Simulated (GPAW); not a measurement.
# HfS2 (P-3m1) in GPAW: G0W0 quasiparticle levels with LDA

Aim: the G0W0 quasiparticle levels of HfS2 with LDA.

All numbers are computed with GPAW 26.7.0; they aren't measurements. Logs are shortened: lines on timing, memory, paths and dates and some standing lists are left out, and cuts for length are marked. The log counts tension as positive stress, the text compression.

## (1) The structure

Symmetry: P-3m1, No. 164, trigonal system. Conventional cell: a = 3.640 Å, b = 3.640 Å, c = 6.056 Å, α = 90.00°, β = 90.00°, γ = 120.00°. Hf (site symmetry -3m) has 6 S at 2.54 Å as nearest neighbours. S (site symmetry 3m) is surrounded by 3 Hf at 2.54 Å.

The cell is a database's computed one.

## (2) G0W0 quasiparticle levels, LDA

Contents of run.py:

```python
import json
import numpy as np
from ase import Atoms
from ase.dft.bandgap import bandgap
from ase.io import write
from gpaw import GPAW, PW
from gpaw.response.g0w0 import G0W0

atoms = Atoms(['Hf', 'S', 'S'],
              cell=[[3.63966418, 0.0, 0.0],
                    [-1.81983209, 3.1520416411, 0.0],
                    [0.0, 0.0, 6.05556247]],
              scaled_positions=[[0.0, 0.0, 0.0],
                                [0.3333333333, 0.6666666667, 0.23604795],
                                [0.6666666667, 0.3333333333, 0.76395205]],
              pbc=True)

calc = GPAW(mode=PW(450),
            xc='LDA',
            kpts={'size': (4, 4, 2), 'gamma': True},
            occupations={'name': 'fermi-dirac', 'width': 0.001},
            nbands=24,
            convergence={'density': 1e-06},
            maxiter=150,
            txt='gpaw.txt')
atoms.calc = calc
energy = atoms.get_potential_energy()
calc.write('gs.gpw')
write('result.traj', atoms)
print(f'Energy: {energy:.6f} eV')
print('Fermi level:', round(calc.get_fermi_level(), 4), 'eV')
print(f'Gap: {bandgap(calc)[0]:.4f} eV, direct: {bandgap(calc, direct=True)[0]:.4f} eV')

calc.diagonalize_full_hamiltonian(nbands=293)
calc.write('full.gpw', mode='all')

ibz = calc.get_ibz_k_points()
gap, vbm, cbm = bandgap(calc, output=None)
gap, direct, _ = bandgap(calc, direct=True, output=None)
gamma = int(np.abs(ibz).sum(1).argmin())
kpts = sorted({gamma, vbm[1], cbm[1], direct[1]})
gw = G0W0(calc='full.gpw',
          filename='gw',
          ecut=150,
          ecut_extrapolation=True,
          relbands=(-2, 2),
          kpts=kpts,
          integrate_gamma='WS',
          ppa=True)
gw.calculate()
results = {mode: {key: np.asarray(r[key]).tolist() for key in ['f', 'eps', 'vxc', 'exx', 'sigma', 'Z', 'qp', 'sigma_eskn']}
           for mode, r in gw.all_results.items()}
json.dump({'kpts': ibz[kpts].tolist(), 'results': results}, open('gw.json', 'w'))
for mode, r in results.items():
    f, qp = np.array(r['f']), np.array(r['qp'])
    print(mode, 'quasiparticle energies (eV):')
    print(qp.round(3))
    print(mode, 'gap:', round(qp[f < 0.5].min() - qp[f > 0.5].max(), 4), 'eV')
```

Potentials or basis: the program's PAW data sets (release 1.2.1) made for this functional, pw.

Command:

```
$ OMP_NUM_THREADS=1 python run.py
```

gpaw.txt:

```text
__  _  _
 | _ |_)|_||  |
 |__||  | ||/\| - 26.7.0

Input parameters:
  mode=PW(ecut=450.00000000000006),
  convergence={'density': 1e-06},
  kpts=MonkhorstPack(size=(4, 4, 2), gamma=True),
  maxiter=150,
  nbands=24,
  occupations=Occupations(name='fermi-dirac', width=0.001),
  xc=XC(name='LDA')

Diagonalizing LCAO Hamiltonian
Converting LCAO to pw mode

            S

        S

       Hf

Atoms  # Å, Bohr magnetons
|   | symbol |         x |        y |        z |    initial magnetic moments |
|---|--------|-----------|----------|----------|-----------------------------|
| 0 |     Hf |  0.000000 | 0.000000 | 0.000000 | ( 0.0000,  0.0000,  0.0000) |
| 1 |      S | -0.000000 | 2.101361 | 1.429403 | ( 0.0000,  0.0000,  0.0000) |
| 2 |      S |  1.819832 | 1.050681 | 4.626159 | ( 0.0000,  0.0000,  0.0000) |

Unit cell  # Å
| periodic |         x |        y |        z |  lengths |     angles |
|----------|-----------|----------|----------|----------|------------|
|      yes |  3.639664 | 0.000000 | 0.000000 | 3.639664 |  90.000000 |
|      yes | -1.819832 | 3.152042 | 0.000000 | 3.639664 |  90.000000 |
|      yes |  0.000000 | 0.000000 | 6.055562 | 6.055562 | 120.000000 |

Number of symmetries: 12
Symmetry operations  # r_c * U_cc + t_c -> r_c
|    | kind |            matrix            |
|----|------|------------------------------|
|  0 |  σ   |  1, 1, 0,  0,-1, 0,  0, 0, 1 |
|  1 |  S6  |  1, 1, 0, -1, 0, 0,  0, 0,-1 |
|  2 |  E   |  1, 0, 0,  0, 1, 0,  0, 0, 1 |
|  3 |  C2  |  1, 0, 0, -1,-1, 0,  0, 0,-1 |
|  4 |  C2  |  0, 1, 0,  1, 0, 0,  0, 0,-1 |
|  5 |  C3  |  0, 1, 0, -1,-1, 0,  0, 0, 1 |
|  6 |  S6  |  0,-1, 0,  1, 1, 0,  0, 0,-1 |
|  7 |  σ   |  0,-1, 0, -1, 0, 0,  0, 0, 1 |
|  8 |  σ   | -1, 0, 0,  1, 1, 0,  0, 0, 1 |
|  9 |  i   | -1, 0, 0,  0,-1, 0,  0, 0,-1 |
| 10 |  C3  | -1,-1, 0,  1, 0, 0,  0, 0, 1 |
| 11 |  C2  | -1,-1, 0,  0, 1, 0,  0, 0,-1 |

BZ-sampling:
  Number of BZ points: 32
  Number of IBZ points: 8

  Monkhorst-Pack size: [4, 4, 2]
  Monkhorst-Pack shift: [0.125, 0.125, 0.25]

K-points  # in reciprocal-cell coordinates
|   |                                coordinates |     weight |
|---|--------------------------------------------|------------|
| 0 | (  0.00000000,   0.00000000,   0.00000000) | 0.03125000 |
| 1 | (  0.00000000,   0.00000000,   0.50000000) | 0.03125000 |
| 2 | (  0.25000000,   0.00000000,   0.00000000) | 0.18750000 |
| 3 | (  0.25000000,   0.00000000,   0.50000000) | 0.18750000 |
| 4 | (  0.50000000,   0.25000000,   0.00000000) | 0.18750000 |
| 5 | (  0.50000000,   0.25000000,   0.50000000) | 0.18750000 |
| 6 | (  0.50000000,   0.50000000,   0.00000000) | 0.09375000 |
| 7 | (  0.50000000,   0.50000000,   0.50000000) | 0.09375000 |

Plane wave coefficients: 1528
Cutoff: 450.00000000000006 eV

Spin-components: 1 (collinear spins)
Bands:           24
Projectors:      16
Spin-degeneracy: 2
Datatype:        complex128

Parallelization:
  kpt:    1
  domain: 1
  band:   1

Density:
  Valence electrons: 24.0
  Components: 1
  Grid points: [18 18 30]
  Charge: 0.0  # |e|

Potential:
  Grid points: [18 18 30]

species:
  Hf:
    name:    Hafnium
    Z:       72.0
    valence: 12
    core:    60
    charge:  0.0  # [|e|]
    compensation charges:
      type: gauss
      rc: 0.41  # [Å]
      lmax: 2
    cutoffs:
      filter: 2.36  # [Å]
      core: 4.02  # [Å]
    projectors
    | kind |    occ | energy [eV] | rcut [Å] |
    |------|--------|-------------|----------|
    |   5s |  2.000 |     -66.988 |    1.397 |
    |   6s |  2.000 |      -5.250 |    1.397 |
    |   5p |  6.000 |     -35.740 |    1.307 |
    |   6p |  0.000 |      -1.470 |    1.307 |
    |   5d |  2.000 |      -2.880 |    1.334 |
    |    d |        |      24.331 |    1.334 |

    Using partial waves for Hf as LCAO basis

  S:
    name:    Sulfur
    Z:       16.0
    valence: 6
    core:    10
    charge:  0.0  # [|e|]
    compensation charges:
      type: gauss
      rc: 0.24  # [Å]
      lmax: 2
    cutoffs:
      filter: 1.77  # [Å]
      core: 1.66  # [Å]
    projectors
    | kind |    occ | energy [eV] | rcut [Å] |
    |------|--------|-------------|----------|
    |   3s |  2.000 |     -17.278 |    0.974 |
    |   3p |  4.000 |      -7.106 |    0.979 |
    |    s |        |       9.933 |    0.974 |
    |    p |        |      20.105 |    0.979 |
    |    d |        |       0.000 |    0.900 |

    Using partial waves for S as LCAO basis

Reference energy: -431290.496375  # eV

eigensolver:
  PPCG
  Converge bands: occupied
  niter=2

density mixing:
  MSR1-Mixer
  Pratt-step length: 0.05
  Maximum mixing coefficient: 0.75
  Old densities: 10
  SVD Regularization: 0.005
  Good broyden scale: 1.0
  Trust region scale: 1.0
  Backstep threshold: 4.0
  History deletion threshold: 6.0
  Fourier metric: weight=20.0, sigma=0.015

occupation numbers:
  Fermi-Dirac:
    width: 0.0010  # eV

poisson solver:
  ecut: 3600.0000000000005  # eV

xc functional:
  name: None

convergence criteria:
- Maximum integral of absolute [dens]ity change: 1e-06 electrons / valence electron
- Maximum [total energy] change in last 3 cyles: 0.0005 eV / valence electron
- Maximum integral of absolute [eigenst]ate change: 4e-08 eV^2 / valence electron
maximum number of iterations: 150

SCF iterations
|iter     | |      energy | eigst |  dens |
|---------|-|-------------|-------|-------|
|iter:   1| |  -23.187657 | -0.07 |       |
|iter:   2| |  -22.994725 | -1.94 | -1.02 |
|iter:   3| |  -22.327415 | -1.34 | -1.07 |
|iter:   4| |  -22.315740 | -2.56 | -1.60 |
|iter:   5| |  -22.309121 | -3.37 | -1.86 |
|iter:   6| |  -22.307308c| -3.88 | -2.12 |
|iter:   7| |  -22.307310c| -5.65 | -3.34 |
|iter:   8| |  -22.307311c| -6.98 | -3.78 |
|iter:   9| |  -22.307311c| -7.65c| -4.70 |
|iter:  10| |  -22.307311c| -8.36c| -5.55 |
|iter:  11| |  -22.307311c| -8.81c| -5.99 |
|iter:  12| |  -22.307311c| -9.34c| -6.66c|

Converged in 12 steps
Energy contributions relative to reference atoms: (reference = -431290.496375)

Energy contributions:
  Kinetic:          16.468834
  Coulomb:         -19.299445
  Zero:             -0.345871
  External:          0.000000
  Xc:              -19.130829
  Entropy:          -0.000000
  Spinorbit:         0.000000
  ----------------------------
  Free energy:     -22.307311
  Extrapolated:    -22.307311

dipole moment: (-6.631775, -11.486572, -22.067492)  # |e|*Ang

Fermi level: 5.269
Eigenvalues  # (at kpt = [0.000, 0.000, 0.000])
| band index |      eig [eV] | occ [0-2] |
|------------|---------------|-----------|
|          0 |       -57.310 |     2.000 |
|        ... |               |           |
|          4 |        -8.365 |     2.000 |
|          5 |        -6.686 |     2.000 |
|          6 |        -0.015 |     2.000 |
|          7 |         1.819 |     2.000 |
|          8 |         1.819 |     2.000 |
|          9 |         4.540 |     2.000 |
[... 8 lines left out ...]
|         18 |        10.331 |     0.000 |
|         19 |        14.080 |     0.000 |
|        ... |               |           |
|         23 |        18.546 |     0.000 |

Gap: 1.027 eV
Transition (v -> c):
  (s=0, k=0, n=11, [0.00, 0.00, 0.00]) -> (s=0, k=7, n=12, [0.50, 0.50, 0.50])
Direct/indirect transitions are different
Direct gap: 1.844 eV
Transition at: (s=0, k=0, n=11, [0.00, 0.00, 0.00])
# Writing to gs.gpw (mode='')

Matrix size: 1528x1528
# Writing to full.gpw (mode='all')
```

It took 7.8 min on 1 thread of Arm Neoverse V2, shared host; peak memory 0.42 GiB.

What came out:

* Free energy: -22.3073 eV
* Band gap on the k mesh, mean-field level: 1.03 eV, indirect (least direct gap 1.84 eV)
* Quasiparticle gap: 2.32 eV
* Least direct quasiparticle gap: 3.21 eV

Caveat: the k mesh is coarse (spacing up to 0.52 Å⁻¹), so the values aren't converged; the quasiparticle gap is taken among the few k points that were corrected; the long-wavelength limit can be off by several per cent where d states take part; spin-orbit coupling is left out, which moves the levels of the heavy elements. A k mesh can miss the band edges.
